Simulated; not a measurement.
What DFT gives for SrAl$_{2}$H$_{2}$

```
CELL_PARAMETERS angstrom
2.24528 3.88894 0.00000
-2.24528 3.88894 0.00000
0.00000 0.00000 4.68516
ATOMIC_POSITIONS crystal
H 0.33330 0.33340 0.09760
H 0.66670 0.66660 0.90240
Al 0.33330 0.33340 0.45890
Al 0.66670 0.66660 0.54110
Sr 0.00000 0.00000 0.00000
```

Level: PBE, no spin polarisation; 420 eV; 9×9×7 Γ-centred mesh; fermi-dirac occupations (width 0.1 eV); the program, fixed geometry.

Is there a gap?

It is a metal, with about 0.18 states/eV a cell as the mean within 0.25 eV of the Fermi level, mostly Al p (80 %).

What is the formation energy?

-0.30 eV an atom against the elements' usual phases (free molecules for gases, crystals otherwise, with no correction for O₂ or N₂), so it is bound against them; other compounds may still compete. Relaxing would lower it.

Where is the largest force?

The largest is on Al3 (and as large on other atoms): 0.20 eV/Å, components (0.00, 0.00, 0.20). It makes 180° with the line to a nearest neighbour, H1 at 1.69 Å, pointing away from it.

Which element gives electrons and which takes them?

Bader charges in e: Sr +1.39, Al +0.11, H -0.80. In the mean Sr gives up most and H takes most.

Origin: a database entry at a rescaled volume.

Cost: the run behind this (5 atoms in its input) took 83 s of wall time on one thread (processor not recorded). The program was a development build.
